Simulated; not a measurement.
Runs of the program on Co3Sn2S2. Symmetry: R-3m, No. 166, trigonal system. Conventional cell: a = 5.357 Å, b = 5.357 Å, c = 13.127 Å, α = 90.00°, β = 90.00°, γ = 120.00°. Sn (site symmetry -3m) has 6 Co at 2.68 Å as nearest neighbours. Sn (site symmetry -3m) has 6 Co at 2.68 Å and 2 S at 2.85 Å as nearest neighbours. Co (site symmetry 2/m) has 2 S at 2.17 Å as nearest neighbours. Around S (site symmetry 3m) lie 3 Co at 2.17 Å.

| spin | fixed moment (μB) | pressure (GPa) | moment (μB) | largest force (eV/Å) |
| --- | --- | --- | --- | --- |
| collinear, ferromagnetic start | 12.0 | 25.2 | 12.00 | 2.58 |
| collinear, ferromagnetic start | 3.0 | -2.1 | 3.00 | 0.27 |
| collinear, ferromagnetic start | 9.0 | 14.6 | 9.00 | (c) |
| collinear, program default start | 0.0 | -5.6 | 0.00 | 0.74 |
| collinear, ferromagnetic start | 7.5 | 9.6 | 7.50 | 1.50 |
| collinear, ferromagnetic start | 6.0 | 5.2 | 6.00 | 0.93 |
| collinear, ferromagnetic start | 4.5 | (a) | 4.50 | 0.23 |
| collinear, ferromagnetic start | 1.5 | (b) | 1.50 | 0.66 |

Alike in all rows: task single point; level PBEsol; potentials or basis built-in PAW; cell as given; k mesh 5 × 5 × 5; cutoff (eV) 420; smearing fermi-dirac 0.05 eV.

**Question.** Fill in the values left out.

**Answer.** (a) 1.3; (b) -4.8; (c) 2.04.

Caveats: the total moment is fixed, so each spin has its own Fermi level; the PAW data sets come from PBE, with cores solved anew for the run's functional, which leaves a small shift of forces and pressure; the thresholds are loose for stress; forces of over 1 eV/Å show positions far from the minimum, so gaps and moduli don't describe the material at rest (some runs).

Cost: 8 timed runs behind this (PBEsol single point; inputs of 7 atoms) took 3.2 to 7.6 s of wall time each (median 6 s), on 4 threads of Arm Neoverse V1. Launch command: `dft run input.yaml --threads 4 --pin off --max-ram 11264MiB --backend cpu --events-out ev --progress --plain --runs-dir out`. The hosts were shared with other jobs. The program was a development build.
